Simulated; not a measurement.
**What moves the pressure of ZrB?**

```yaml
crystal:
  lattice:
    - [0.00000, 2.32500, 2.32500]
    - [2.32500, 0.00000, 2.32500]
    - [2.32500, 2.32500, 0.00000]
  atoms:
    - { symbol: Zr, position: [0.00000, 0.00000, 0.00000] }
    - { symbol: B, position: [0.50000, 0.50000, 0.50000] }
```

Atom numbers follow the list: Zr1, B2.

The conventional cell has a = 4.650 Å, b = 4.650 Å, c = 4.650 Å, α = 90.00°, β = 90.00°, γ = 90.00°. Zr (atom 1) is surrounded by 6 B at 2.33 Å. Around B (atom 2) lie 6 Zr at 2.33 Å.

The geometry is COD entry 9008776, unchecked; take it as a test cell.

Spin polarisation is left out, and whether a magnetic state lies lower isn't shown here.

Computed with an electronic-structure code, DFT, PBE, all-electron LAPW, scalar-relativistic.

The runs use a Γ-centred 14×14×14 k mesh, Fermi–Dirac smearing of 0.05 eV, basis error target 0.25 meV/atom, no spin polarisation.

In this reference run the pressure is 34.8 GPa (positive in compression). Each change below is made alone, on the same k mesh, with fractional coordinates held unless an atom is moved; x, y and z are the Cartesian axes.

**Question.** Order the changes by the shift of the pressure, most negative first.
A. atom 2 (B) moved by (0.0462, 0.0462, 0.0462) Å
B. xy engineering shear strain of -1.5 %
C. volume scaled by 1.02
D. volume scaled by 0.98

**Answer.** C (-5.5 GPa), B (0.0 GPa), A (+0.4 GPa), D (+5.9 GPa).

Time and hardware: 5 timed runs behind this (inputs of 2 atoms) needed 15 to 77 s of wall time each (median 20 s), on one thread (processor not recorded). The program was a development build.
